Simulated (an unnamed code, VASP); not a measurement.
# V4GaS8 in two plane-wave programs

Wanted: the spread between two codes on one cell, functional and k mesh. The cell is taken from a series of runs on this material, whose earlier steps may have relaxed, scaled, displaced or heated it; both programs get it as it stands.

Calculated with the unnamed code; plane waves, with VASP 6.6.1 beside it; r2SCAN with rVV10.

### 1. Starting point

The structure is cubic, space group F-43m (No. 216). The conventional cell has a = 9.661 Å, b = 9.661 Å, c = 9.661 Å, α = 90.00°, β = 90.00°, γ = 90.00°. V has 6 S at 2.30 to 2.53 Å nearest. Nearest to Ga lie 4 S at 2.27 Å. Nearest to S lie 3 V at 2.30 Å. S has 1 Ga at 2.27 Å and 3 V at 2.53 Å nearest. Farther neighbours and most contacts between anions are not listed.

### 2. The unnamed code: relaxation of cell and atoms, r2SCAN with rVV10

The unnamed code runs on its default PAW (the set named soft_2) files.

The relaxed volume is the usual yardstick between codes: in a stiff, nearly cubic crystal its relative difference is about their pressure difference at one cell divided by the bulk modulus.

input.yaml

```yaml
crystal:
  lattice:
    - [0.0, 4.8305, 4.8305]
    - [4.8305, 0.0, 4.8305]
    - [4.8305, 4.8305, 0.0]
  atoms:
    - { symbol: V, position: [0.606, 0.606, 0.606], spin: 2.0 }
    - { symbol: V, position: [0.182, 0.606, 0.606], spin: 2.0 }
    - { symbol: V, position: [0.606, 0.606, 0.182], spin: 2.0 }
    - { symbol: V, position: [0.606, 0.182, 0.606], spin: 2.0 }
    - { symbol: Ga, position: [0.0, 0.0, 0.0] }
    - { symbol: S, position: [0.3707, 0.3707, 0.3707] }
    - { symbol: S, position: [0.8879, 0.3707, 0.3707] }
    - { symbol: S, position: [0.3707, 0.3707, 0.8879] }
    - { symbol: S, position: [0.3707, 0.8879, 0.3707] }
    - { symbol: S, position: [0.8642, 0.8642, 0.8642] }
    - { symbol: S, position: [0.4074, 0.8642, 0.8642] }
    - { symbol: S, position: [0.8642, 0.8642, 0.4074] }
    - { symbol: S, position: [0.8642, 0.4074, 0.8642] }
kpoints:
  mp_grid: { grid: [6, 6, 6] }
hamiltonian:
  xc: r2scan
  dispersion: rvv10
scf:
  occupations: { method: gaussian, width: 0.1 }
output:
  forces: true
  stress: true
  eigenvalues: true
  populations: true
magnetization:
  spin_polarized: true
relax:
  adjacent_minimum: "off"
  f_tol: 0.005
  max_steps: 60
  cell: { stress_tol: 0.03 }
```

Run with:

```
dft run input.yaml --threads 4 --pin off --max-ram 16384MiB --backend cpu --events-out ev --progress --plain --runs-dir out
```

Numbers of over 12 decimals in the logs are rounded to 6 here.

Log:

```text
Engine: dft, aarch64-unknown-linux-gnu
Pseudopotentials: kind: paw
Pseudopotential: V, paw, valence charge 13, recommended cutoff 500 eV (meta_gga), V.paw
Pseudopotential: Ga, paw, valence charge 13, recommended cutoff 500 eV (meta_gga), Ga.paw
Pseudopotential: S, paw, valence charge 6, recommended cutoff 500 eV (meta_gga), S.paw
Functional definition: r2SCAN+rVV10
  parameter k0 = 0.174
  parameter k1 = 0.065
  parameter a1 = 4.9479
  exchange = r2scan_x(k0 = k0, k1 = k1, a1 = a1)
  correlation = r2scan_c + rvv10(11.95, 0.0093)
Crystal: 13 atoms, lattice volume = 225.427 Å³
Basis set: ecut = 500 eV, 5769 PW (Γ), exchange–correlation on 240×240×240 points (64 copies of the dense FFT grid, shifted against one another)
Bands: 74, of which v1, the nominal top of the filled ones, is band 57 counted from 1 (56 counted from 0)
Symmetry: 24 space group operations
Space group: F-43m (ITA 216), of the structure as read, at distance tolerance 6.1e-5 Å
Magnetic group: BNS 216.74 (UNI 1576), of the structure as read, at distance tolerance 6.1e-5 Å
k-points: 16 of 216 (time reversal used)
Non-local potential: V, projectors of the file, l = 0: 3, l = 1: 2, l = 2: 3, l = 3: 1
Non-local potential: Ga, projectors of the file, l = 0: 2, l = 1: 2, l = 2: 3, l = 3: 1
Non-local potential: S, projectors of the file, l = 0: 2, l = 1: 2, l = 2: 2
PAW form: soft (Blöchl's): semilocal exchange-correlation on the pseudo side does not see the compensation charge
rVV10 density: all electrons in the spheres
PAW frozen core: V, regenerated for the run's functional (the file was generated under x = pbe(κ = 0.804, μ = 0.219515), c = pbe(β = 0.066725))
PAW frozen core: Ga, regenerated for the run's functional (the file was generated under x = pbe(κ = 0.804, μ = 0.219515), c = pbe(β = 0.066725))
PAW frozen core: S, regenerated for the run's functional (the file was generated under x = pbe(κ = 0.804, μ = 0.219515), c = pbe(β = 0.066725))
PAW one-centre angular grid: V, 590 points (default); XC on 160 Gauss nodes
PAW one-centre angular grid: Ga, 590 points (default); XC on 160 Gauss nodes
PAW one-centre angular grid: S, 302 points (default); XC on 160 Gauss nodes
Initial density: superposition of atomic densities (chi_scale 0.1, normalization cell, long waves kept (reshape's long-wave potential 0.02 eV rms))
Starting moments: Σ|m| = 8 μB on 4 of 13 sites
Initial wavefunctions: pseudopotential atomic-orbital guess
Functional: x = r2scan, c = r2scan + rvv10(b = 11.95, C = 0.0093); τ floored in thin density (d = 2e-4 eV/Å³)
SCF iter   1: F=—  HF=-22712.344043 eV  |F-HF|=—  |Δ(HF+E_count)|=         —  Δρ=3.80e-2 (↑3.80e-2 ↓2.57e-2)  dr2=9.41e0  dr2_τ=1.02e-1  dr2_m=7.91e-1  M=5.064 μB ∫|m|=7.003 μB  β_m=0.82  ethr=3.10e-3  ⟨swp⟩=6.4  Hψ=8996  notcnv=0
Mixer restart at iter 1: flushing history
preconditioner: auto → Kerker (q_TF=auto, 2.432 Å⁻¹)  [metal: Δε(μ)=0.025 eV  Ē_g=9.482 eV  σ=0.100 eV  W_gap=0.14  n_scr=58 (ndim 8)  ℏωp=22.3 eV  f_vac=0.000  D(μ)=3.22/eV (n_scr^D=14)]
spin=Collinear: Kerker preconditioning applied to the charge; magnetization (m = ρ↑ − ρ↓) channel mixes plain (no charge-response kernel on spin).
SCF iter   2: F=—  HF=-22711.431066 eV  |F-HF|=—  |Δ(HF+E_count)|=   9.13e-1  Δρ=1.85e-2 (↑1.85e-2 ↓1.79e-2)  dr2=6.23e0  dr2_τ=7.92e-3  dr2_m=3.52e-2  M=5.054 μB ∫|m|=7.176 μB  β_m=1.00  ethr=3.10e-3  ⟨swp⟩=2.6  Hψ=4410  notcnv=0  defer=247  κ⁻¹=1.0e0(r=1)
SCF iter   3: F=—  HF=-22711.423253 eV  |F-HF|=—  |Δ(HF+E_count)|=   7.81e-3  Δρ=1.21e-2 (↑1.20e-2 ↓1.21e-2)  dr2=4.27e0  dr2_τ=4.42e-3  dr2_m=8.86e-4  M=5.018 μB ∫|m|=7.221 μB  β_m=1.00  ethr=3.10e-3  ⟨swp⟩=2.2  Hψ=3261  notcnv=0  defer=247  κ⁻¹=8.9e-2(r=2)
SCF iter   4: F=—  HF=-22711.619542 eV  |F-HF|=—  |Δ(HF+E_count)|=   1.96e-1  Δρ=6.96e-3 (↑6.19e-3 ↓6.96e-3)  dr2=1.81e0  dr2_τ=1.35e-3  dr2_m=3.10e-3  M=5.000 μB ∫|m|=6.993 μB  β_m=1.00  ethr=3.10e-3  ⟨swp⟩=2.3  Hψ=3423  notcnv=0  defer=251  κ⁻¹=4.9e-2(r=3)
SCF iter   5: F=—  HF=-22710.722432 eV  |F-HF|=—  |Δ(HF+E_count)|=   8.97e-1  Δρ=6.04e-3 (↑6.04e-3 ↓5.40e-3)  dr2=1.96e-1  dr2_τ=4.30e-3  dr2_m=8.75e-4  M=5.000 μB ∫|m|=6.606 μB  β_m=1.00  ethr=1.60e-3  ⟨swp⟩=3.0  Hψ=4082  notcnv=0  defer=242  κ⁻¹=2.9e-3(r=4)
SCF iter   6: F=—  HF=-22711.259997 eV  |F-HF|=—  |Δ(HF+E_count)|=         —  Δρ=2.43e-3 (↑2.40e-3 ↓2.43e-3)  dr2=5.83e-2  dr2_τ=4.59e-4  dr2_m=5.17e-4  M=5.000 μB ∫|m|=6.612 μB  β_m=1.00  ethr=1.73e-4  ⟨swp⟩=2.0  Hψ=4405  notcnv=0  defer=251
Mixer restart at iter 6: flushing history
SCF iter   7: F=—  HF=-22711.297464 eV  |F-HF|=—  |Δ(HF+E_count)|=   3.75e-2  Δρ=2.00e-3 (↑2.00e-3 ↓1.93e-3)  dr2=4.16e-2  dr2_τ=2.09e-4  dr2_m=3.41e-5  M=5.000 μB ∫|m|=6.578 μB  β_m=1.00  ethr=5.16e-5  ⟨swp⟩=1.0  Hψ=2620  notcnv=0  defer=251  κ⁻¹=1.0e0(r=1)
[...]
SCF 3 converged in 12 iterations: F = -22711.340855 eV  dr2 = 1.25e-11
relax step   3: F+E_penalty+E_count = -22711.34085543 eV  Δ(F+E_penalty+E_count) = +1.617e-5 eV  max|allowed force component| = 2.084e-3 eV/Å  Δτ_max = 0.0000 Å  P = -0.025 GPa  Ω = 225.301 Å³  stress off target by 2.46e-2 GPa  SCF on the basis re-selected at this cell (its energy is not comparable with the rows above)  (12 SCF iters)
basis re-selected at this cell: Δ(F+E_penalty+E_count) = +1.617e-5 eV, ΔP = -0.000 GPa vs the last step (what re-selecting the basis moved, of the pressure what is left beyond the Pulay correction that the steps carried, after the strain that the cell walked since its last selection, with what the two solves' SCF thresholds leave and, on support functions, any second-order correction that the steps lacked; it is no m [...]
SCF converged after 12 iterations
Stability not checked: this state was not tested for a lower state beside it, because the mixer in use, unlike msr1, does not test its closes by its own steps (another_mixer; see scf.mixing.algorithm and scf.lower_state_search)
Magnetization: 5.0000 μB (59.0000 up, 54.0000 down)
Absolute magnetization: 6.5550 μB (∫|ρ↑−ρ↓|, with the PAW one-centre terms)
Spin contamination: 0.2110 ħ² per cell (⟨S²⟩ above its minimum at these occupations)
Per-site moments (μB) at R_I (Å): [(1.147891, 0.946824), (1.147891, 0.946824), (1.147891, 0.946824), (1.147891, 0.946824), (0.00416333, 0.936842), (-0.087887, 0.946824), (-0.087887, 0.946824), (-0.087887, 0.946824), (-0.087887, 0.946824), (-0.042686, 0.936842), (-0.042686, 0.936842), (-0.042686, 0.936842), (-0.042686, 0.936842)]
Free energy (F): -22711.340855 eV
Harris-Foulkes:  -22711.340855 eV  (|F-HF|=1.46e-11)
Internal energy: -22711.329440 eV  (E = F + TS)
E sigma→0 (E₀):  -22711.335148 eV
Entropy (-TS):   -0.011415 eV (-0.878 meV/atom)
Fermi energy:    9.491968 eV
--- Per-component energies (eV) ---
  E_band       = -1011.231491
  E_kinetic    = 2317.030490
  E_local      = -9252.772697  (includes V_loc(G=0)·N_el)
  E_nonlocal   = 472.391705
  E_hartree    = 4102.729571
  E_xc         = -1297.063978
  E_vxc        = -1553.134779  (∫ρ·V_xc dr)
  E_paw        = -11367.495098  (= ΣΔE_a)
  E_vpaw       = -1287.142172  (= ΣTr[D̂ρ^β])
  E_aug_tail   = 0.000466  (compensation charges beyond the density's cutoff)
  E_vtau       = 86.936460  (kinetic-family band-sum trace: ∫τ·v_τ [+ j·A + Jᵃ·Aᵃ] dr)
  E_ewald      = -7683.555572
  E_core_change = -2.594327  (= ΣΔE_core)
  E_smearing   = -0.011415  (= −TS)
  E_closure    = 0.000000  (closes the sum)
  Σ components = -22711.340855   (vs F -22711.340855, Δ=0.00e0)
--- Forces (eV/Å), atoms counted from 1 ---
  atom   1  V      0.00208442     0.00208442     0.00208442
  atom   2  V      0.00208442    -0.00208442    -0.00208442
  atom   3  V     -0.00208442    -0.00208442     0.00208442
  atom   4  V     -0.00208442     0.00208442    -0.00208442
  atom   5  Ga     0.00000000     0.00000000     0.00000000
  atom   6  S      0.00088684     0.00088684     0.00088684
  atom   7  S      0.00088684    -0.00088684    -0.00088684
  atom   8  S     -0.00088684    -0.00088684     0.00088684
  atom   9  S     -0.00088684     0.00088684    -0.00088684
  atom  10  S     -0.00045115    -0.00045115    -0.00045115
  atom  11  S     -0.00045115     0.00045115     0.00045115
  atom  12  S      0.00045115     0.00045115    -0.00045115
  atom  13  S      0.00045115    -0.00045115     0.00045115
  max |Σ_I F_I| component: 4.84e-17 eV/Å
--- Stress (GPa, compression-positive) ---
       -0.024607      -0.000000      -0.000000
       -0.000000      -0.024607       0.000000
       -0.000000       0.000000      -0.024607
  P = ⅓ Tr σ = -0.0246 GPa (-0.246 kbar)
--- Band table (eV; the first three rows and the last of 32) ---
  k-point 0 ↑: bands = [... 53 lower, 8.1446, 8.1446, 8.1446, 8.5504, 8.5504, 8.5504, 9.9754, 9.9754, ... 13 higher]
  k-point 1 ↑: bands = [... 53 lower, 7.7749, 8.0769, 8.0769, 8.5999, 8.5999, 8.6636, 9.9482, 9.9482, ... 13 higher]
  k-point 2 ↑: bands = [... 53 lower, 7.7427, 8.1081, 8.1081, 8.6207, 8.6207, 8.7058, 9.9454, 9.9454, ... 13 higher]
  k-point 15 ↓: bands = [... 53 lower, 9.4690, 9.8958, 9.9945, 10.2047, 10.5310, 10.6279, 11.1029, 11.1606, ... 13 higher]
--- Relaxed structure (2 steps of the walk, 2 accepted, 1 SCFs on fresh bases) ---
  F+E_penalty+E_count = -22711.34085543 eV   max|allowed force component| = 2.084e-3 eV/Å   (the final SCF, on the basis selected at the relaxed cell)
  cell:  # Å, volume = 225.3007 Å³
    - [0, 4.829597, 4.829597]
    - [4.829597, 0, 4.829597]
    - [4.829597, 4.829597, 0]
  atoms:
    - { symbol: V, position: [0.606092, 0.606092, 0.606092] }
    - { symbol: V, position: [0.181725, 0.606092, 0.606092] }
    - { symbol: V, position: [0.606092, 0.606092, 0.181725] }
    - { symbol: V, position: [0.606092, 0.181725, 0.606092] }
    - { symbol: Ga, position: [0, 0, 0] }
    - { symbol: S, position: [0.370731, 0.370731, 0.370731] }
    - { symbol: S, position: [0.887806, 0.370731, 0.370731] }
    - { symbol: S, position: [0.370731, 0.370731, 0.887806] }
    - { symbol: S, position: [0.370731, 0.887806, 0.370731] }
    - { symbol: S, position: [0.864250, 0.864250, 0.864250] }
    - { symbol: S, position: [0.407251, 0.864250, 0.864250] }
    - { symbol: S, position: [0.864250, 0.864250, 0.407251] }
    - { symbol: S, position: [0.864250, 0.407251, 0.864250] }
--- Löwdin populations: 13 sites ---
  site symbol       q [e]    m [muB]
     0      V     12.2486     1.4619
     1      V     12.2486     1.4619
     2      V     12.2486     1.4619
     3      V     12.2486     1.4619
     4     Ga     12.7194     0.0160
     5      S      6.2688    -0.1596
     6      S      6.2688    -0.1596
     7      S      6.2688    -0.1596
     8      S      6.2688    -0.1596
     9      S      6.3500    -0.0738
    10      S      6.3500    -0.0738
    11      S      6.3500    -0.0738
    12      S      6.3500    -0.0738
  spilling = 0.007177 (of n_electrons = 113.000000)
```

Wall time 2.5 min (4 threads of Arm Neoverse V2, shared host); peak memory 1.8 GiB.

In the SCF lines HF is the Harris–Foulkes energy and dr2 the Hartree energy of the density residual, in eV; the loop may stop once dr2 is under the threshold and the program's other checks hold. Hψ counts applications of the Hamiltonian.

(Part 1 of 3 ends here.)

[Lines on the potential files, build, host, timing and source positions are cut from VASP's logs without a mark.]

[Logs are printed without paths, hosts, clocks, repeated set-up lines and the standing remarks that a program may print on its own settings, such as how far it seeks lower states.]

[Hosts, paths, dates, database ids (printed as entryN), source tags and the programs' standing remarks are cut or masked in the printed files.]

[VASP runs that did not converge can be left out without a line of their own.]
